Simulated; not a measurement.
The system is MnIr.

```
CELL_PARAMETERS angstrom
2.72590 0.00000 0.00000
0.00000 2.72590 0.00000
0.00000 0.00000 3.64300
ATOMIC_POSITIONS crystal
Ir 0.00000 0.00000 0.00000
Mn 0.50000 0.50000 0.50000
```

Base run:

```yaml
Program: an electronic-structure code
Functional: PBE
Potentials_or_basis: built-in PAW
Cutoff: "420 eV (not typed: the program's choice for these potentials)"
k_mesh: 8 × 8 × 6
Occupations: fermi-dirac, width 0.05 eV
Spin: collinear spin, ferromagnetic start
Starting_moments: "[0.9, 6.0] μB"
Fixed_moment: 6.9 μB
```

Its results: pressure 59.3 GPa; site moments Ir +1.87; Mn +4.32 μB.

Problem. After a change of settings the same cell gave: pressure 36.9 GPa; site moments Ir +1.30; Mn +4.04 μB. Which change was it?
A. fixed moment from 6.9 μB to 3.4 μB; moments at the start from [0.9, 6.0] to [0.44, 2.96]
B. fixed moment from 6.9 μB to 4.6 μB; moments at the start from [0.9, 6.0] to [0.6, 4.0]
C. fixed moment from 6.9 μB to 5.8 μB; moments at the start from [0.9, 6.0] to [0.76, 5.04]
D. fixed moment from 6.9 μB to 2.3 μB; moments at the start from [0.9, 6.0] to [0.3, 2.0]

Solution. C.

Caveats: the pressure on the cell as given is tens of GPa; the total moment is fixed, so each spin has its own Fermi level; the thresholds are loose for stress.

Time and hardware: 7 timed runs behind this (PBE single point; inputs of 2 atoms) took 2.5 to 3.3 s of wall time each (median 2.8 s), on 2 threads of Arm Neoverse V2. Launch command: `dft run input.yaml --threads 2 --pin off --max-ram 5632MiB --backend cpu --events-out ev --progress --plain --runs-dir out`. The hosts were shared, and the program was a development build.
